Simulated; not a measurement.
AlP under changes of volume

One of the cells (20.246 Å³/atom); the others are scaled copies at fixed shape and fractional positions:

```
P Al
1.0
     0.00000    2.72550    2.72550
     2.72550    0.00000    2.72550
     2.72550    2.72550    0.00000
P Al
1 1
Direct
  0.75000 0.75000 0.75000
  0.00000 0.00000 0.00000
```

```yaml
Program: an electronic-structure code
Functional: PBEsol
Potentials_or_basis: all-electron LAPW, scalar-relativistic
Cutoff: 218 eV (chosen from the basis error)
Basis_error_allowed: 0.001 eV/atom
k_mesh: 8 × 8 × 8
Occupations: fermi-dirac, width 0.05 eV
Spin: no spin polarisation
```

```tsv
volume (Å³/atom)	energy over the lowest point (meV/atom)	pressure (GPa)	gap on the mesh (eV)
19.031	?	?	?
19.436	14.31	4.9	1.35
19.841	4.64	2.8	1.39
20.246	0.04	0.9	1.43
20.651	0.00	-0.8	1.47
21.056	4.09	-2.4	1.51
21.461	11.90	-3.8	1.54
```

**Question.** What does the run at 19.031 Å³/atom give?

**Answer.** Energy over the lowest point 29.56 meV/atom; pressure 7.2 GPa; gap on the mesh 1.30 eV.

Worked out: A Birch-Murnaghan fit of order 3 (a polynomial in V^(-2/3)) to the other rows has its minimum at 20.45 Å³/atom with B0 = V·E''(V) = 87 GPa and B' = 4.2. It gives 29.59 meV/atom at 19.031 Å³/atom, against the run's 29.56, and -dE/dV = 7.2 GPa, against 7.2. A straight line through the other rows of the gap, of slope 1.95 eV per unit of ln V, extrapolates to 1.31 eV, against the run's 1.30.

Energies are extrapolated to zero smearing.

A mesh can miss the band edges.

Timing: 7 timed runs behind this (PBEsol single point; inputs of 2 atoms) took 5.5 to 6.1 s of wall time each (median 5.6 s), on one thread of Arm Neoverse V1. Launch command: `dft run input.yaml --threads 1 --pin off --max-ram 3072MiB --backend cpu --events-out ev --progress --plain --runs-dir out`. The hosts were shared, and the program was a development build.
